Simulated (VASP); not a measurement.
# LiB (P6_3/mmc) in VASP: a series of runs, part 2 of 2

VASP 6.6.1. Earlier steps stand in the parts before.

## 3. Single point, BLYP

INCAR reads:

```
PREC     = Accurate       # precision mode
ENCUT    = 520            # plane-wave cutoff, eV
EDIFF    = 1E-6           # SCF threshold, eV
ISMEAR   = 1              # smearing method
SIGMA    = 0.1            # smearing width, eV
LREAL    = False          # projectors in reciprocal space
LASPH    = True           # aspherical terms in the spheres
NELM     = 60             # most SCF steps
ALGO     = Fast           # electronic algorithm
ISIF     = 2              # what is computed and relaxed
LWAVE    = False          # write WAVECAR
LCHARG   = True           # write CHGCAR
GGA      = B5             # functional
ALDAX    = 1.0          
AGGAX    = 1.0          
AGGAC    = 1.0          
ALDAC    = 0.0          
LELF     = True           # ELF
LVHAR    = True         
NBANDS   = 14             # bands
```

KPOINTS reads:

```
regular mesh
0
Gamma
  7 7 7
```

POSCAR reads:

```
LiB
1.0
    4.0097040000      0.0000000000      0.0000000000
   -2.0048520000      3.4725050000      0.0000000000
    0.0000000000      0.0000000000      3.0953800000
Li B
2 2
Direct
    0.3333333333      0.6666666667      0.2500000000
    0.6666666667      0.3333333333      0.7500000000
    0.0000000000      0.0000000000      0.2500000000
    0.0000000000      0.0000000000      0.7500000000
```

Potentials or basis: VASP PAW PBE potentials, release 64 (Li_sv, B).

Run with:

```bash
$ cat potpaw_PBE.64/Li_sv/POTCAR potpaw_PBE.64/B/POTCAR > POTCAR
$ mpirun -np 1 vasp_std > vasp.out
```

OUTCAR:

```text
PREC = Accurate
   ENCUT = 520
   EDIFF = 1E-6
   ISMEAR = 1
   LREAL = False
   LASPH = True
   NELM = 60
   ISIF = 2
   GGA = B5

 ion  position               nearest neighbor table
   1  0.333  0.667  0.250-   3 2.32   3 2.32   3 2.32
   2  0.667  0.333  0.750-   4 2.32   4 2.32   4 2.32
   3  0.000  0.000  0.250-   4 1.55   4 1.55   1 2.32   1 2.32   1 2.32
   4  0.000  0.000  0.750-   3 1.55   3 1.55   2 2.32   2 2.32   2 2.32

  LATTYP: Found a hexagonal cell.
 ALAT       =     4.0097040000
 C/A-ratio  =     0.7719721955

  Lattice vectors:

 A1 = (   4.0097040000,   0.0000000000,   0.0000000000)
 A2 = (  -2.0048520000,   3.4725050000,   0.0000000000)
 A3 = (   0.0000000000,   0.0000000000,   3.0953800000)

Analysis of symmetry for initial positions (statically):
=====================================================================
 Subroutine PRICEL returns:
 Original cell was already a primitive cell.

 Routine SETGRP: Setting up the symmetry group for a
 hexagonal supercell.

 Subroutine GETGRP returns: Found 24 space group operations
 (whereof 12 operations were pure point group operations)
 out of a pool of 24 trial point group operations.
[... 182 lines left out ...]
      2     -43.3967      2.00000
      3      -6.8189      2.00000
      4      -0.2381      2.00000
      5       1.1940      2.00000
      6       1.1940      2.00000
      7       6.7509      0.00000
      8       7.4533      0.00000
      9       7.4533      0.00000
     10       9.4454      0.00000
     11      13.1883      0.00000
     12      13.1883      0.00000
     13      13.3334      0.00000
     14      14.4256      0.00000
[... 377 lines left out ...]
      1     -43.4206      2.00000
      2     -43.4149      2.00000
      3      -5.4312      2.00000
      4      -1.7869      2.00000
      5       0.1899      2.00000
      6       0.6308      2.00000
      7       6.0751      0.00000
      8       6.7094      0.00000
      9       9.9372      0.00000
     10      10.2389      0.00000
     11      11.9892      0.00000
     12      12.1333      0.00000
     13      15.8260      0.00000
     14      15.8419      0.00000

 [... further k-points ...]
[... 5 lines left out ...]
  --------------------------------------------------------------------------------------
  -------------------------------------------------------------------------------------
  Total        0.3696647      0.3696646      0.0895813      0.0000000     -0.0000000      0.0000000
  in kB       13.7419817     13.7419775      3.3301107      0.0000000     -0.0000000      0.0000000
  external PRESSURE =      10.2713567 kB  Pullay stress =       0.0000000 kB

 VOLUME and BASIS-vectors are now :
 -----------------------------------------------------------------------------
  energy-cutoff  :      520.00
  volume of cell :       43.10
      direct lattice vectors                 reciprocal lattice vectors
     4.009704000  0.000000000  0.000000000     0.249394968  0.143988274  0.000000000
    -2.004852000  3.472505000  0.000000000     0.000000000  0.287976547  0.000000000
     0.000000000  0.000000000  3.095380000     0.000000000  0.000000000  0.323062112

 POSITION                                       TOTAL-FORCE (eV/Angst)
 -----------------------------------------------------------------------------------
     -0.00000      2.31500      0.77385         0.000000      0.000000      0.000000
      2.00485      1.15750      2.32153        -0.000000      0.000000      0.000000
      0.00000      0.00000      0.77385        -0.000000     -0.000000     -0.000000
      0.00000      0.00000      2.32153         0.000000      0.000000     -0.000000
 -----------------------------------------------------------------------------------
    total drift:                               -0.000000      0.000000     -0.000000

  FREE ENERGIE OF THE ION-ELECTRON SYSTEM (eV)
  ---------------------------------------------------
  free  energy   TOTEN  =       -16.6239125538 eV

  energy  without entropy=      -16.6234878172  energy(sigma->0) =      -16.62377097
```

stdout:

```text
POSCAR found type information on POSCAR LiB
 POSCAR found :  2 types and       4 ions
 scaLAPACK will be used
 -----------------------------------------------------------------------------
|                                                                             |
|                                                                             |
|     You enforced a specific xc type in the INCAR file but a different       |
|     I HOPE YOU KNOW WHAT YOU ARE DOING!                                     |
|                                                                             |
 -----------------------------------------------------------------------------

 LDA part: xc-table for (Slater(with rela. corr.)+VWN5), standard interpolation
 POSCAR, INCAR and KPOINTS ok, starting setup
 FFT: planning ... GRIDC
 FFT: planning ... GRID_SOFT
 FFT: planning ... GRID
 WAVECAR not read
 entering main loop
WARNING in EDDRMM: call to ZHEGV failed, returncode =   8  4     11
```

Run time: 49 s. Hardware: 1 thread of Intel Xeon Platinum 8259CL at 2.50GHz (Skylake/Cascade Lake), shared host; peak memory 0.15 GiB.

What came out:

```
Free energy            : -16.6239 eV
Band gap on the k mesh : none (metal or under the smearing width)
```

Caveat: the cutoff is under 1.25 times the usual one of these potentials, so pressure, stress and relaxed cells hold a basis-set (Pulay) error; the PAW data sets were made with another functional, which shifts forces and pressure a little.

## 4. Single point, LDA

INCAR reads:

```
PREC = Accurate ; ENCUT = 520
EDIFF = 1E-7 ; ISMEAR = 1
SIGMA = 0.1 ; LREAL = F
LASPH = T ; NELM = 60
ALGO = Normal ; ISIF = 2
LWAVE = F ; LCHARG = T
GGA = CA ; LELF = T
LVHAR = T ; NBANDS = 14
```

KPOINTS is that of step 3.

POSCAR is that of step 3.

Potentials or basis: VASP PAW LDA potentials, release 64 (Li_sv, B).

Run with:

```bash
$ cat potpaw_LDA.64/Li_sv/POTCAR potpaw_LDA.64/B/POTCAR > POTCAR
$ mpirun -np 1 vasp_std > vasp.out
```

It took 26 s on 1 thread of Intel Xeon Platinum 8259CL at 2.50GHz (Skylake/Cascade Lake), shared host; peak memory 0.14 GiB.

It converged, with:

```
Free energy            : -19.6312 eV
Band gap on the k mesh : none (metal or under the smearing width)
```

Levels at points of the mesh, in eV from the Fermi level:
| k point | band 2 | band 3 | band 4 | band 5 | band 6 | band 7 | band 8 | band 9 | band 10 | band 11 |
| --- | --- | --- | --- | --- | --- | --- | --- | --- | --- | --- |
| (0.00, 0.00, 0.00) | -45.08 | -10.18 | -3.62 | -2.30 | -2.30 | 3.11 | 3.72 | 3.72 | 5.91 | 9.64 |

Caveat: the cutoff is under 1.25 times the usual one of these potentials, so pressure, stress and relaxed cells hold a basis-set (Pulay) error.

## 5. Summary

| level | potentials or basis | gap on the mesh (eV) |
| --- | --- | --- |
| PBEsol | VASP PAW PBE potentials, release 64 (Li_sv, B) | none |
| BLYP | VASP PAW PBE potentials, release 64 (Li_sv, B) | none |
| LDA | VASP PAW LDA potentials, release 64 (Li_sv, B) | none |

Alike in all rows: task single point; no spin polarisation; cell as given; k mesh 7 × 7 × 7; cutoff (eV) 520; smearing methfessel-paxton 0.1 eV.

Caveats: the cutoff is under 1.25 times the usual one of these potentials, so pressure, stress and relaxed cells hold a basis-set (Pulay) error; the PAW data sets were made with another functional, which shifts forces and pressure a little (some runs).

Total energies depend on the potentials used, so only differences within one code and one set of settings carry meaning.
